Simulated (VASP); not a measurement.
# BaO (Fm-3m) in VASP: notebook

One crystal, BaO, is run at these levels: PBE, HSE06, LDA; tasks: single point.

Everything below comes from runs of VASP 6.6.1. Logs are shortened: lines on timing, memory, paths and dates and some standing lists are left out, and cuts for length are marked.

### Step 1. The structure

The structure is cubic, space group Fm-3m (No. 225). Conventional cell: a = 5.500 Å, b = 5.500 Å, c = 5.500 Å, α = 90.00°, β = 90.00°, γ = 90.00°. Ba (site symmetry m-3m) is surrounded by 6 O at 2.75 Å. O (site symmetry m-3m) has 6 Ba at 2.75 Å as nearest neighbours.

### Step 2. Single point, PBE

INCAR reads:

```
SYSTEM = BaO
ALGO = Fast
EDIFF = 1E-6
ENCUT = 450
GGA = PE
ISIF = 2
ISMEAR = 0
LASPH = .True.
LCHARG = .True.
LELF = .True.
LREAL = .False.
LVHAR = .True.
LWAVE = .False.
NELM = 100
PREC = Accurate
SIGMA = 0.02
```

KPOINTS reads:

```
k-points
0
Gamma
  5 5 5
  0 0 0
```

POSCAR reads:

```
BaO
1.0
    0.0000000000      2.7500000000      2.7500000000
    2.7500000000      0.0000000000      2.7500000000
    2.7500000000      2.7500000000      0.0000000000
Ba O
1 1
Direct
    0.0000000000      0.0000000000      0.0000000000
    0.5000000000      0.5000000000      0.5000000000
```

Potentials or basis: VASP PAW PBE potentials, release 64 (Ba_sv_GW, O_GW).

Run with:

```console
$ cat potpaw_PBE.64/Ba_sv_GW/POTCAR potpaw_PBE.64/O_GW/POTCAR > POTCAR
$ mpirun -np 1 vasp_std > vasp.out
```

OUTCAR:

```text
SYSTEM = BaO
   EDIFF = 1E-6
   ENCUT = 450
   GGA = PE
   ISIF = 2
   ISMEAR = 0
   LASPH = .True.
   LREAL = .False.
   NELM = 100
   PREC = Accurate

 ion  position               nearest neighbor table
   1  0.000  0.000  0.000-
   2  0.500  0.500  0.500-

  LATTYP: Found a face centered cubic cell.
 ALAT       =     5.5000000000

  Lattice vectors:

 A1 = (   0.0000000000,   2.7500000000,   2.7500000000)
 A2 = (   2.7500000000,   0.0000000000,   2.7500000000)
 A3 = (   2.7500000000,   2.7500000000,   0.0000000000)

Analysis of symmetry for initial positions (statically):
=====================================================================
 Subroutine PRICEL returns:
 Original cell was already a primitive cell.

 Routine SETGRP: Setting up the symmetry group for a
 face centered cubic supercell.

 Subroutine GETGRP returns: Found 48 space group operations
 (whereof 48 operations were pure point group operations)
 out of a pool of 48 trial point group operations.

The static configuration has the point symmetry O_h .

Analysis of symmetry for dynamics (positions and initial velocities):
=====================================================================
 Subroutine PRICEL returns:
 Original cell was already a primitive cell.

 Routine SETGRP: Setting up the symmetry group for a
 face centered cubic supercell.

 Subroutine GETGRP returns: Found 48 space group operations
 (whereof 48 operations were pure point group operations)
 out of a pool of 48 trial point group operations.

The dynamic configuration has the point symmetry O_h .

 Subroutine INISYM returns: Found 48 space group operations
 (whereof 48 operations are pure point group operations),
 and found     1 'primitive' translations

----------------------------------------------------------------------------------------

                                     Primitive cell

  volume of cell :      41.5938

  direct lattice vectors                    reciprocal lattice vectors
     0.000000000  2.750000000  2.750000000    -0.181818182  0.181818182  0.181818182
     2.750000000  0.000000000  2.750000000     0.181818182 -0.181818182  0.181818182
     2.750000000  2.750000000  0.000000000     0.181818182  0.181818182 -0.181818182

  length of vectors
     3.889087297  3.889087297  3.889087297     0.314918329  0.314918329  0.314918329

  position of ions in fractional coordinates (direct lattice)
     0.000000000  0.000000000  0.000000000
     0.500000000  0.500000000  0.500000000

  ion indices of the primitive-cell ions
   primitive index   ion index
                 1           1
                 2           2

----------------------------------------------------------------------------------------

 KPOINTS: k-points

Automatic generation of k-mesh.
 Grid dimensions read from file:
 generate k-points for:    5    5    5

 Generating k-lattice:

  Cartesian coordinates                     Fractional coordinates (reciprocal lattice)
    -0.036363636  0.036363636  0.036363636     0.200000000  0.000000000  0.000000000
     0.036363636 -0.036363636  0.036363636     0.000000000  0.200000000  0.000000000
     0.036363636  0.036363636 -0.036363636     0.000000000  0.000000000  0.200000000

  Length of vectors
     0.062983666  0.062983666  0.062983666

  Shift w.r.t. Gamma in fractional coordinates (k-lattice)
     0.000000000  0.000000000  0.000000000

 Subroutine IBZKPT returns following result:
 ===========================================

 Found     10 irreducible k-points:

 Following reciprocal coordinates:
            Coordinates               Weight
  0.000000  0.000000  0.000000      1.000000
  0.200000  0.000000  0.000000      8.000000
  0.400000  0.000000  0.000000      8.000000
  0.200000  0.200000  0.000000      6.000000
  0.400000  0.200000  0.000000     24.000000
 -0.400000  0.200000  0.000000     24.000000
 -0.200000  0.200000  0.000000     12.000000
  0.400000  0.400000  0.000000      6.000000
 -0.400000  0.400000  0.000000     12.000000
 -0.400000  0.400000  0.200000     24.000000
   k-points           NKPTS =     10   k-points in BZ     NKDIM =     10   number of bands    NBANDS=     12
   number of dos      NEDOS =    301   number of ions     NIONS =      2
   total plane-waves  NPLWV =  21952
   dimension x,y,z NGX =    28 NGY =   28 NGZ =   28
   dimension x,y,z NGXF=    56 NGYF=   56 NGZF=   56
   ions per type =               1   1
   NGX,Y,Z   is equivalent  to a cutoff of  11.97, 11.97, 11.97 a.u.
   NGXF,Y,Z  is equivalent  to a cutoff of  23.94, 23.94, 23.94 a.u.
 SYSTEM =  BaO
   PREC   = accura    normal or accurate (medium, high low for compatibility)
   ISTART =      0    job   : 0-new  1-cont  2-samecut
   ICHARG =      2    charge: 1-file 2-atom 10-const
   ISPIN  =      1    spin polarized calculation?
   LNONCOLLINEAR =      F non collinear calculations
   LSORBIT =      F    spin-orbit coupling
   LASPH  =      T    aspherical Exc in radial PAW
   ENCUT  =  450.0 eV  33.07 Ry    5.75 a.u.   6.73  6.73  6.73*2*pi/ulx,y,z
   NELM   =    100;   NELMIN=  2; NELMDL= -5     # of ELM steps
   EDIFF  = 0.1E-05   stopping-criterion for ELM
   LREAL  =      F    real-space projection
   EDIFFG = 0.1E-04   stopping-criterion for IOM
   NSW    =      0    number of steps for IOM
   IBRION =     -1    ionic relax: 0-MD 1-quasi-New 2-CG
   NFREE  =      0    steps in history (QN), initial steepest desc. (CG)
   ISIF   =      2    stress and relaxation
   ISYM   =      2    0-nonsym 1-usesym 2-fastsym
   POTIM  = 0.5000    time-step for ionic-motion
   TEBEG  =    0.0;   TEEND  =   0.0 temperature during run
   PSTRESS=    0.0 pullay stress
   NELECT =      16.0000    total number of electrons
   NUPDOWN=      -1.0000    fix difference up-down
   EMIN   =  10.00;   EMAX   =-10.00  energy-range for DOS
   EFERMI =   0.00;   METHOD = LEGACY
   ISMEAR =     0;   SIGMA  =   0.02  broadening in eV -4-tet -1-fermi 0-gaus
   EFERMI_NEDOS =   21; number of points for ismear=-14 and -15
   IALGO  =     68    algorithm
   IMIX   =      4    mixing-type and parameters
     AMIX     =   0.40;   BMIX     =  1.00
     AMIX_MAG =   1.60;   BMIX_MAG =  1.00
  volume/ion in A,a.u.               =      20.80       140.34
  Fermi-wavevector in a.u.,A,eV,Ry     =   1.190617  2.249940 19.287200  1.417569
  Thomas-Fermi vector in A             =   2.326698
   LORBIT       =      0    0 simple, 1 ext, 2 COOP (PROOUT), +10 PAW based schemes
   GGA     = PE    functional components
   LHFCALC =     F    Hartree Fock is set to
   AEXX    =    0.0000 exact exchange contribution
   IVDW    =     0    specifies the selected vdW correction
   LEPSILON=     F    determine dielectric tensor
   LRPA    =     F    only Hartree local field effects (RPA)
 non-spin polarized calculation
 RMM-DIIS sequential band-by-band and
 Gauss-broadening in eV      SIGMA  =   0.02
  energy-cutoff  :      450.00
  volume of cell :       41.59
 maximum number of plane-waves:       914
   NGX = 13   NGY = 13   NGZ = 13

 number of electron      15.9999995 magnetization

 Free energy of the ion-electron system (eV)
  ---------------------------------------------------
  ext. energy  EPLUGINS =         0.00000000
  ---------------------------------------------------
  free energy    TOTEN  =       -13.28163747 eV

  energy without entropy =      -13.28163747  energy(sigma->0) =      -13.28163747

 E-fermi :   4.6256     XC(G=0):  -9.9882

 val. band max:        4.4513149435   @ k =  -0.4000   0.4000   0.0000
 cond. band min:       6.6841042763   @ k =   0.4000   0.4000   0.0000
 fundamental gap:      2.2327893328
 Fermi energy:         4.6256448192

 k-point     1 :       0.0000    0.0000    0.0000
  band No.  band energies     occupation
      1     -21.2637      2.00000
      2     -10.5301      2.00000
      3      -5.7400      2.00000
      4      -5.7400      2.00000
      5      -5.7400      2.00000
      6       4.0445      2.00000
      7       4.0445      2.00000
      8       4.0445      2.00000
      9       8.2433      0.00000
     10       9.2880      0.00000
     11       9.2880      0.00000
     12       9.2880      0.00000

 k-point     2 :       0.2000    0.0000    0.0000
  band No.  band energies     occupation
      1     -21.1693      2.00000
      2     -10.7987      2.00000
      3      -5.8325      2.00000
      4      -5.7840      2.00000
      5      -5.7840      2.00000
      6       3.3829      2.00000
      7       3.6282      2.00000
      8       3.6282      2.00000
      9       8.9036      0.00000
     10       9.8063      0.00000
     11       9.9514      0.00000
     12       9.9514      0.00000

 k-point     3 :       0.4000    0.0000    0.0000
  band No.  band energies     occupation
      1     -21.0083      2.00000
      2     -11.2341      2.00000
      3      -5.9654      2.00000
      4      -5.8526      2.00000
      5      -5.8526      2.00000
      6       2.6103      2.00000
      7       3.0699      2.00000
      8       3.0699      2.00000
      9       9.3511      0.00000
     10      11.4372      0.00000
     11      11.4373      0.00000
     12      11.8696      0.00000
[... 76 lines left out ...]
 k-point     9 :      -0.4000    0.4000    0.0000
  band No.  band energies     occupation
      1     -20.9046      2.00000
      2     -10.8833      2.00000
      3      -7.1555      2.00000
      4      -6.2785      2.00000
      5      -6.2494      2.00000
      6       3.7650      2.00000
      7       3.9027      2.00000
      8       4.4513      2.00000
      9       7.4617      0.00000
     10      11.4046      0.00000
     11      11.4598      0.00000
     12      13.2337      0.00000

 k-point    10 :      -0.4000    0.4000    0.2000
  band No.  band energies     occupation
      1     -20.9213      2.00000
      2     -10.9892      2.00000
      3      -6.7392      2.00000
      4      -6.6559      2.00000
      5      -5.8611      2.00000
      6       3.1569      2.00000
      7       3.9410      2.00000
      8       4.2305      2.00000
      9       8.3802      0.00000
     10      10.1659      0.00000
     11      11.7220      0.00000
     12      13.4347      0.00000

------------------------ aborting loop because EDIFF is reached ----------------------------------------

  FORCE on cell =-STRESS in cart. coord.  units (eV):
  Direction    XX          YY          ZZ          XY          YZ          ZX
  --------------------------------------------------------------------------------------
  -------------------------------------------------------------------------------------
  Total        0.4725594      0.4725594      0.4725594      0.0000000     -0.0000000      0.0000000
  in kB       18.2028300     18.2028300     18.2028300      0.0000000     -0.0000000      0.0000000
  external PRESSURE =      18.2028300 kB  Pullay stress =       0.0000000 kB

 VOLUME and BASIS-vectors are now :
 -----------------------------------------------------------------------------
  energy-cutoff  :      450.00
  volume of cell :       41.59
      direct lattice vectors                 reciprocal lattice vectors
     0.000000000  2.750000000  2.750000000    -0.181818182  0.181818182  0.181818182
     2.750000000  0.000000000  2.750000000     0.181818182 -0.181818182  0.181818182
     2.750000000  2.750000000  0.000000000     0.181818182  0.181818182 -0.181818182

 POSITION                                       TOTAL-FORCE (eV/Angst)
 -----------------------------------------------------------------------------------
      0.00000      0.00000      0.00000        -0.000000     -0.000000     -0.000000
      2.75000      2.75000      2.75000         0.000000      0.000000      0.000000
 -----------------------------------------------------------------------------------
    total drift:                                0.000000      0.000000      0.000000

  FREE ENERGIE OF THE ION-ELECTRON SYSTEM (eV)
  ---------------------------------------------------
  free  energy   TOTEN  =       -13.2816374740 eV

  energy  without entropy=      -13.2816374740  energy(sigma->0) =      -13.28163747
```

It took 8.7 s on 1 thread of Intel Xeon Platinum 8488C (Sapphire Rapids), shared host; peak memory 0.15 GiB.

Results:

- Free energy: -13.2816 eV
- Band gap on the k mesh: 2.23 eV, indirect (least direct gap 2.43 eV)

Levels at points of the mesh, in eV from the valence-band top:
```csv
k point,band 6,band 7,band 8,band 9,band 10,band 11
"(0.00, 0.00, 0.00)",-0.41,-0.41,-0.41,3.79,4.84,4.84
```

Caveat: the cutoff is under 1.25 times the usual one of these potentials, so pressure, stress and relaxed cells hold a basis-set (Pulay) error; spin-orbit coupling is left out, which moves the levels of the heavy elements; an odd mesh through Γ misses points on the zone boundary, where band edges often lie. Expect the measured gap to be larger: semilocal functionals such as PBE lack the derivative discontinuity.

### Step 3. Single point, HSE06, spin-orbit coupling, no magnetisation

POSCAR is that of step 2.

INCAR.step1 reads:

```
ALGO = Normal
EDIFF = 1E-5
ENCUT = 520
GGA = PE
GGA_COMPAT = False
ISIF = 2
ISMEAR = 0
KPAR = 4
LASPH = True
LCHARG = False
LORBIT = 11
LREAL = False
LSORBIT = True
LWAVE = True
MAGMOM = 0 0 0 0 0 0
NBANDS = 28
NELM = 100
PREC = Accurate
SIGMA = 0.02
```

INCAR.step2 reads:

```
ALGO = Normal
EDIFF = 1E-6
ENCUT = 520
GGA = PE
GGA_COMPAT = False
HFSCREEN = 0.2
ISIF = 2
ISMEAR = 0
ISTART = 1
KPAR = 4
LASPH = True
LCHARG = False
LHFCALC = True
LORBIT = 11
LREAL = False
LSORBIT = True
LWAVE = False
MAGMOM = 0 0 0 0 0 0
NBANDS = 28
NELM = 100
PREC = Accurate
PRECFOCK = Fast
SIGMA = 0.02
```

KPOINTS reads:

```
k-points
0
Gamma
  6 6 6
```

Potentials or basis: VASP PAW PBE potentials, release 64 (Ba_sv, O).

Run with:

```console
$ cat potpaw_PBE.64/Ba_sv/POTCAR potpaw_PBE.64/O/POTCAR > POTCAR
$ cp INCAR.step1 INCAR
$ mpirun -np 4 vasp_ncl > vasp.out
$ cp INCAR.step2 INCAR
$ mpirun -np 4 vasp_ncl > vasp.out
```

OUTCAR:

```text
EDIFF = 1E-6
   ENCUT = 520
   GGA = PE
   HFSCREEN = 0.2
   ISIF = 2
   ISMEAR = 0
   ISTART = 1
   LASPH = True
   LHFCALC = True
   LORBIT = 11
   LREAL = False
   LSORBIT = True
   NELM = 100
   PREC = Accurate
   PRECFOCK = Fast

 ion  position               nearest neighbor table
   1  0.000  0.000  0.000-   2 2.75   2 2.75   2 2.75   2 2.75   2 2.75   2 2.75
   2  0.500  0.500  0.500-   1 2.75   1 2.75   1 2.75   1 2.75   1 2.75   1 2.75

  LATTYP: Found a face centered cubic cell.
 ALAT       =     5.5000000000

  Lattice vectors:

 A1 = (   0.0000000000,   2.7500000000,   2.7500000000)
 A2 = (   2.7500000000,   0.0000000000,   2.7500000000)
 A3 = (   2.7500000000,   2.7500000000,   0.0000000000)

Analysis of symmetry for initial positions (statically):
=====================================================================
 Subroutine PRICEL returns:
 Original cell was already a primitive cell.

 Routine SETGRP: Setting up the symmetry group for a
 face centered cubic supercell.

 Subroutine GETGRP returns: Found 48 space group operations
[... 736 lines left out ...]
     0.0000000     0.0000000     0.0000000     0.0000000     0.0000000     0.0000000     0.0000000
     0.0000000     0.0000000     0.0000000     0.0000000     0.0000000     0.0000000     0.0000000
     0.0000000     0.0000000     0.0000000     0.0000000     0.0000000     0.0000000     0.0000000
     0.0000000     0.0000000     0.0000000     0.0000000     0.0000000     0.0000000     0.0000000
     0.0000000     0.0000000     0.0000000     0.0000000     0.0000000     0.0000000     0.0000000

 Ion:    2  E_soc:     -0.0005476
 l=   1
     0.0000000    -0.0000913    -0.0000913
    -0.0000913     0.0000000    -0.0000913
    -0.0000913    -0.0000913     0.0000000
 l=   2
     0.0000000     0.0000000     0.0000000     0.0000000     0.0000000
     0.0000000     0.0000000     0.0000000     0.0000000     0.0000000
     0.0000000     0.0000000     0.0000000     0.0000000     0.0000000
     0.0000000     0.0000000     0.0000000     0.0000000     0.0000000
     0.0000000     0.0000000     0.0000000     0.0000000     0.0000000
 l=   3
     0.0000000     0.0000000     0.0000000     0.0000000     0.0000000     0.0000000     0.0000000
     0.0000000     0.0000000     0.0000000     0.0000000     0.0000000     0.0000000     0.0000000
     0.0000000     0.0000000     0.0000000     0.0000000     0.0000000     0.0000000     0.0000000
     0.0000000     0.0000000     0.0000000     0.0000000     0.0000000     0.0000000     0.0000000
     0.0000000     0.0000000     0.0000000     0.0000000     0.0000000     0.0000000     0.0000000
     0.0000000     0.0000000     0.0000000     0.0000000     0.0000000     0.0000000     0.0000000
     0.0000000     0.0000000     0.0000000     0.0000000     0.0000000     0.0000000     0.0000000

 total charge

# of ion       s       p       d       tot
------------------------------------------
    1        2.015   5.635   0.312   7.961
    2        1.561   3.421   0.000   4.983
--------------------------------------------------
tot          3.576   9.056   0.312  12.944

 magnetization (x)

# of ion       s       p       d       tot
------------------------------------------
    1        0.000  -0.000   0.000   0.000
    2        0.000   0.000   0.000   0.000
--------------------------------------------------
tot          0.000  -0.000   0.000   0.000

 magnetization (y)

# of ion       s       p       d       tot
------------------------------------------
    1       -0.000   0.000   0.000  -0.000
    2       -0.000   0.000   0.000  -0.000
--------------------------------------------------
tot         -0.000   0.000   0.000  -0.000

 magnetization (z)

# of ion       s       p       d       tot
------------------------------------------
    1       -0.000   0.000  -0.000  -0.000
    2        0.000   0.000   0.000   0.000
--------------------------------------------------
tot         -0.000   0.000  -0.000  -0.000
```

Run time: 18 min. Hardware: 4 MPI ranks of Intel Xeon Platinum 8375C at 2.90GHz (Ice Lake), shared host; peak memory 0.39 GiB.

What came out:

| Item | Value |
| --- | --- |
| Free energy | -14.0614 eV |
| Pressure | 3.1 GPa |
| Valence electrons inside the program's atomic spheres | Ba 7.96; O 4.98 |

Caveat: the PAW data sets were made with another functional, which shifts forces and pressure a little.

[end of part 1 of 2]
